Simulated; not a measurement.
## What moves the pressure of AlRh?

```yaml
crystal:
  lattice:
    - [2.97732, 0.00000, 0.00000]
    - [0.00000, 2.97732, 0.00000]
    - [0.00000, 0.00000, 2.97732]
  atoms:
    - { symbol: Al, position: [0.00000, 0.00000, 0.00000] }
    - { symbol: Rh, position: [0.50000, 0.50000, 0.50000] }
```

Atoms are numbered in the order listed.

The cell is the one relaxed in the Materials Project (mp-364), not relaxed further here; entries there can be hypothetical.

These are results of an electronic-structure code, DFT, r2SCAN, all-electron LAPW, scalar-relativistic, not measurements.

The runs use a Γ-centred 11×11×11 k mesh, Fermi–Dirac smearing of 0.03 eV, basis error target 0.5 meV/atom, no spin polarisation.

In this reference run the pressure is 0.3 GPa (positive in compression). Each change below is made alone, on the same k mesh, with fractional coordinates held unless an atom is moved; x, y and z are the Cartesian axes.

Question: One change shifts the pressure by -5.0 GPa. Which?
A. no relativity
B. x and y strained by -1.5 %, z held
C. volume scaled by 1.025
D. atom 2 (Rh) moved by (0.0300, 0.0000, 0.0000) Å
E. z strained by -4 % at fixed volume
F. functional pbesol

Answer: C. The others give: functional pbesol, -1.4 GPa; atom 2 (Rh) moved by (0.0300, 0.0000, 0.0000) Å, +0.1 GPa; z strained by -4 % at fixed volume, +0.6 GPa; no relativity, +5.0 GPa; x and y strained by -1.5 %, z held, +7.0 GPa.

Cost: 7 timed runs behind this (inputs of 2 atoms) took 13 to 37 s of wall time each (median 19 s), on one thread (processor not recorded). The program was a development build.
